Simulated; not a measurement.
**TaP under several functionals and dispersion corrections (calculated)**

Starting cell:

```xyz
4
Lattice="-1.6640 1.6640 5.6905 1.6640 -1.6640 5.6905 1.6640 1.6640 -5.6905" Properties=species:S:1:pos:R:3 pbc="T T T"
P     0.0000    1.6640    4.7405
P     0.0000    0.0000    1.8953
Ta    1.6640    0.0000    5.6845
Ta    0.0000    0.0000    8.5297
```

Plane waves and PAW, scalar-relativistic (no spin–orbit coupling), 10×10×10 k-mesh. No spin polarisation. In the setting of the table the starting cell (space group I4_1md) has 6.158 × 6.158 × 6.158 Å, angles 148.6 / 148.6 / 44.9°. Each functional was followed to zero pressure with shape and atoms relaxed, then fitted over four more volumes within ±4 % of it.

Q: What cell, stiffness and gap does each give?

A: 
```csv
functional,V0 (Å³/atom),cell,B0 (GPa),B′ from the pressures,gap on the mesh,cutoff (eV)
RPBE,16.11,"6.212 × 6.212 × 6.212 Å, angles 148.7 / 148.7 / 44.8°",195,4.2,0.04 eV,420
PBE + D3(BJ),15.41,"6.100 × 6.100 × 6.100 Å, angles 148.5 / 148.5 / 45.1°",216,4.1,0.02 eV,420
```

The volumes span 4.6 %, from PBE + D3(BJ) to RPBE; the larger cell is the softer one (195 against 216 GPa). Of 5 runs of this kind 3 are left out: 3 are in doubt (a loose fit, a gap or moment that comes and goes along the fit, no cell at zero pressure, a state that may not be the lowest or a known fault).

Caveats: gaps at these levels are rough, and mostly too small; the structure was taken from the Materials Project database, whose cells are computed, and wasn't matched to a measured crystal.

Points behind the fit for PBE + D3(BJ):

| V (Å³/atom) | E − Emin (meV/atom) | P (GPa) |
| --- | --- | --- |
| 14.794 | 17.88 | 9.61 |
| 15.102 | 4.32 | 4.57 |
| 15.410 | 0.00 | 0.01 |
| 15.719 | 4.01 | -4.11 |
| 16.027 | 15.53 | -7.82 |

Time and hardware: 12 of the runs behind this (inputs of 4 atoms) took 6.5 to 14 s of wall time each (median 13 s), on 4 threads of Arm Neoverse V2. Launch command: `dft run input.yaml --threads 4 --pin off --max-ram 8192MiB --backend cpu --events-out ev --progress --plain --runs-dir out`. The hosts were shared, and the program was a development build.
